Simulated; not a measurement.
Density of states of Nb₂N (P-3m1, a = 3.142 Å, b = 3.142 Å, c = 4.845 Å, α = 90.00°, β = 90.00°, γ = 120.00°), in states per eV and primitive cell, averaged over bins of 0.4 eV. Level of theory: DFT PBE, scalar-relativistic, plane waves, PAW.

Settings: cutoff 420 eV, Γ-centred mesh 18×18×10 on the computed 3-atom cell, Gaussian smearing of 0.10 eV; no spin polarisation.

The cell is relaxed at this level. The states (both spins) are summed by tetrahedra on a 27×27×15 mesh at the self-consistent density. Energies are bin centres; the table starts no lower than −8 eV and ends at 6 eV, or lower where the solved bands end.

It is a metal at this level.

| E − E_F (eV) | total | Nb 4d | N 2p | Nb 5s | N 2s |
| --- | --- | --- | --- | --- | --- |
| -7.45 | 0.46 | 0.15 | 0.22 | 0.06 | 0.00 |
| -7.05 | 3.05 | 0.95 | 1.60 | 0.33 | 0.00 |
| -6.65 | 1.88 | 0.58 | 1.05 | 0.16 | 0.00 |
| -6.25 | 2.84 | 0.91 | 1.71 | 0.14 | 0.00 |
| -5.85 | 6.62 | 2.16 | 4.26 | 0.05 | 0.00 |
| -5.45 | 0.15 | 0.04 | 0.10 | 0.00 | 0.00 |
| -5.05 | 0.00 | 0.00 | 0.00 | 0.00 | 0.00 |
| -4.65 | 0.00 | 0.00 | 0.00 | 0.00 | 0.00 |
| -4.25 | 0.00 | 0.00 | 0.00 | 0.00 | 0.00 |
| -3.85 | 0.23 | 0.23 | 0.00 | 0.00 | 0.00 |
| -3.45 | 0.67 | 0.65 | 0.01 | 0.00 | 0.00 |
| -3.05 | 1.31 | 1.18 | 0.02 | 0.06 | 0.02 |
| -2.65 | 2.49 | 1.90 | 0.08 | 0.37 | 0.05 |
| -2.25 | 2.74 | 2.14 | 0.10 | 0.37 | 0.02 |
| -1.85 | 2.64 | 2.08 | 0.17 | 0.24 | 0.02 |
| -1.45 | 2.94 | 2.38 | 0.17 | 0.23 | 0.05 |
| -1.05 | 1.87 | 1.42 | 0.12 | 0.21 | 0.05 |
| -0.65 | 1.19 | 1.11 | 0.04 | 0.02 | 0.01 |
| -0.25 | 1.26 | 1.17 | 0.07 | 0.01 | 0.00 |
| 0.15 | 1.31 | 1.19 | 0.09 | 0.00 | 0.00 |
| 0.55 | 1.83 | 1.61 | 0.16 | 0.01 | 0.01 |
| 0.95 | 2.33 | 2.03 | 0.22 | 0.02 | 0.01 |
| 1.35 | 2.83 | 2.44 | 0.29 | 0.04 | 0.02 |
| 1.75 | 3.30 | 2.81 | 0.37 | 0.04 | 0.03 |
| 2.15 | 2.95 | 2.58 | 0.26 | 0.04 | 0.02 |
| 2.55 | 2.91 | 2.56 | 0.22 | 0.05 | 0.02 |
| 2.95 | 2.88 | 2.47 | 0.24 | 0.06 | 0.04 |

The columns after the total are the main Löwdin projections on the occupied valence shells of the potentials; 2 others are left out. The rest of the total lies in those, in shells that are empty in the free atom, which aren't projected, and between the atoms.

Spin polarisation was left out, and a magnetic state may lie lower.

Whether Nb2N exists in this form wasn't checked.

Cost: 3 timed runs behind this took 4 to 78 s of wall time each, on one thread of Intel Xeon at 2.7 GHz (where recorded). Of these: PBE single point, 78 s. Launch command of the longest: `dft run input.yaml --threads 1 --pin off --max-ram 2560MiB --backend cpu --events-out ev --progress --plain --runs-dir out`. Some hosts were shared with other jobs. The program was a development build.
